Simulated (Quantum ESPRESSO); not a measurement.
CeO2: equation of state with PBEsol

**What was measured.**

From “Atomistic and experimental study on thermal conductivity of bulk and porous cerium dioxide”, 2019, pmc:6474893, for a bulk crystal of CeO2 at 300 K: bulk modulus 204 GPa.

CeO2:

```
Ce O
1.0
     0.00000    2.70365    2.70365
     2.70365    0.00000    2.70365
     2.70365    2.70365    0.00000
Ce O
1 2
Direct
  0.00000 0.00000 0.00000
  0.75000 0.75000 0.75000
  0.25000 0.25000 0.25000
```

| Property | Result |
| --- | --- |
| Program | Quantum ESPRESSO 7.5 |
| Task | equation of state |
| Functional | PBEsol |
| Potentials or basis | SSSP 1.3 efficiency PBE |
| Cutoff | 748 eV |
| Density cutoff | 5987 eV |
| k mesh | 9 × 9 × 9 |
| Occupations | fermi-dirac, width 0.05 eV |
| Spin | collinear spin, ferromagnetic start |
| Starting moments | [1.0, 0.0, 0.0] μB |

```
Equilibrium volume                      : 13.17 Å³/atom
Bulk modulus                            : 192 GPa
Pressure derivative of the bulk modulus : 4.5
```

Energy against volume, from the lowest point:
| volume (Å³/atom) | energy (meV/atom) |
| --- | --- |
| 12.385 | 31.06 |
| 12.648 | 13.14 |
| 12.912 | 3.06 |
| 13.175 | 0.00 |
| 13.439 | 3.23 |
| 13.702 | 12.12 |
| 13.966 | 26.05 |

All runs of the series together: 9.5 min on 2 threads of Arm Neoverse V2 (shared host).

Against the measured bulk modulus of CeO2, 204 GPa (300 K; quoted in “Atomistic and experimental study on thermal conductivity of bulk and porous cerium dioxide”, 2019, pmc:6474893), the calculated 192 GPa is off by -6.0 %. The fit is for a static lattice scaled at fixed shape and fixed fractional positions.

Caveat: the potentials were made for another functional, which shifts forces and pressure; the magnetic or orbital state may not be the lowest; without U or exact exchange the f levels are misplaced, which can shift volumes. The state reached can hang on the start; a lower one may exist.
